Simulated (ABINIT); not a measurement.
Runs of ABINIT 10.8.3 (patched build) on MgBr2. It takes space group P-3m1 (No. 164, trigonal). Conventional cell: a = 3.810 Å, b = 3.810 Å, c = 6.260 Å, α = 90.00°, β = 90.00°, γ = 120.00°. Br (site symmetry 3m) has 3 Mg at 2.70 Å as nearest neighbours. Mg (site symmetry -3m) has 6 Br at 2.70 Å as nearest neighbours. 

```csv
task,level,potentials or basis,cell,cutoff (eV),fine-grid cutoff,cell freedom (optcell),cutoff smearing ecutsm (Ha),optimiser (ionmov),force stop (Ha/bohr),gap on the mesh (eV),pressure (GPa),largest force (eV/Å)
band structure,TB-mBJ,JTH PAW LDA v2.0,as given,626,1224.51 eV,-,-,-,-,6.21,-,-
band structure,r2SCAN,JTH PAW PBE v2.0,as given,626,1224.51 eV,-,-,-,-,5.12,-0.3,(b)
band structure,LDA,JTH PAW LDA v2.0,as given,517,1034.03 eV,-,-,-,-,3.93,-2.7,(a)
relaxation of cell and atoms,LDA,JTH PAW LDA v2.0,relaxed,517,1034.03 eV,2,0.5,22,0.0002,4.16,0.0,-
```

Alike in all rows: no spin polarisation; k mesh 8 × 8 × 5; smearing fermi-dirac 0.05 eV.

Problem. Estimate the missing entries.

Solution. (a) 0.49; (b) 0.43.

Caveats: the cell's inner coordinates are idealised or old, which leaves forces on the atoms (some runs); the PAW data sets were made with another functional, which shifts forces and pressure a little (some runs); the constant c of TB-mBJ comes from the pseudo density here, which moves gaps by up to 0.3 eV between sets of potentials (some runs); an odd mesh through Γ misses points on the zone boundary, where band edges often lie (some runs).

A k mesh can miss the band edges, and the runs leave out spin-orbit coupling on Br.

Wall time of the runs with 3 atoms in the input: LDA band structure, 13 s; LDA cell relaxation, 42 s; r2SCAN band structure, 50 s; TB-mBJ band structure, 1.9 min. They ran on 4 MPI ranks of Intel Xeon 6975P-C (Granite Rapids). Launch command: `mpirun --bind-to none -np 4 abinit run.abi > log 2>&1`. Each time covers all that its run computed. The hosts were shared, so the times are rough.
